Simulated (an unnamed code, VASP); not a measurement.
Cr: VASP beside the unnamed code

```xyz
1
Lattice="-1.4699 1.4699 1.4699 1.4699 -1.4699 1.4699 1.4699 1.4699 -1.4699" Properties=species:S:1:pos:R:3 pbc="T T T"
Cr    0.0000    0.0000    0.0000
```

Alike in both runs: task single point; functional PBE; k mesh 20 × 20 × 20; occupations gaussian, width 0.1 eV; no spin polarisation.

|  | VASP | unnamed code |
| --- | --- | --- |
| version | VASP 6.6.1 | unnamed code |
| potentials or method | VASP PAW PBE potentials, release 64 (Cr_pv) | scalar-relativistic, plane waves, PAW |
| plane-wave cutoff (eV) | 520 | 420 |
| valence electrons in the cell | 12 | 14 |

```tsv
	VASP	unnamed code	unnamed code less VASP
gap on the k mesh at the Fermi level (eV)	none	none	-
pressure (GPa)	-20.4	-20.1	+0.33
```

A gap of «none» marks a metal or a gap that the smearing closes. The two sets of potentials don't hold the same shells in valence.

Caveats: so large a pressure means that the cell lies far from this level's equilibrium, or that cutoff or potentials fall short (VASP); the run has no spin polarisation. Spin polarisation is off, so any magnetic state and its effect on volume and gap are missing.

Time and hardware:

|  | VASP | unnamed code |
| --- | --- | --- |
| wall time | not given | 2.6 s |
| run on | 1 core | 1 thread |
| processor | Intel Xeon 6975P-C | not recorded |
| launch command | `mpirun -np 1 vasp_std > vasp.out` | `dft run input.yaml --threads 1 --pin off --max-ram 2560MiB --backend cpu --events-out ev --progress --plain --runs-dir out` |

Each run was timed once on a host shared with other jobs, which can slow it. A run may also have computed things that aren't shown. The unnamed code was a development build. These times show the scale of the cost.
